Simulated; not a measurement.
One atom moved along a line in InP

Method: DFT PBE, scalar-relativistic, plane waves, PAW. Settings: plane waves to 420 eV, k-mesh 6×6×6 (Γ-centred), Gaussian smearing 0.05 eV. No spin polarisation. Energies are free energies at this smearing, counted from the undisturbed cell; pressure is positive in compression.

Reference structure (relaxed at this level):

```
In P
1.0
     5.96007    0.00000    0.00000
     0.00000   -5.96007    0.00000
     0.00000    0.00000   -5.96007
In P
4 4
Direct
  0.00000 0.50000 0.50000
  0.50000 0.00000 0.50000
  0.50000 0.50000 0.00000
  0.00000 0.00000 0.00000
  0.75000 0.75000 0.75000
  0.25000 0.25000 0.75000
  0.25000 0.75000 0.25000
  0.75000 0.25000 0.25000
```

Atom 1 (In) is moved by x along the Cartesian unit vector (-0.707, 0.707, 0.000); the cell and all other atoms stay fixed.

```csv
x (Å),ΔE (meV/cell),force along x on the moved atoms (eV/Å),pressure (GPa),gap on the mesh (eV)
-0.3000,375.0,2.59,0.6,0.27
-0.1500,91.2,1.23,0.1,0.36
0.0000,0.0,0.00,0.0,0.44
0.0375,5.6,-0.30,0.0,0.42
0.0750,22.6,-0.60,0.0,0.40
0.1125,51.1,-0.91,0.1,0.38
0.1875,143.2,-1.55,0.2,0.34
0.2250,207.5,?,0.3,?
0.2625,?,-2.23,0.4,?
```

By symmetry 0.3000 repeats -0.3000, -0.2250 repeats 0.2250, 0.1500 repeats -0.1500, -0.0750 repeats 0.0750 in energy; the slope of the energy along the path changes sign there.

Question: Give the withheld values.

Answer: force along x on the moved atoms (eV/Å) at x (Å) = 0.2250: -1.88; gap on the mesh (eV) at x (Å) = 0.2250: 0.32; ΔE (meV/cell) at x (Å) = 0.2625: 284.6; gap on the mesh (eV) at x (Å) = 0.2625: 0.29.

Cost: 9 runs of about 3.7 core-minutes in all, on Intel Xeon 6975P-C (Granite Rapids) (shared hosts).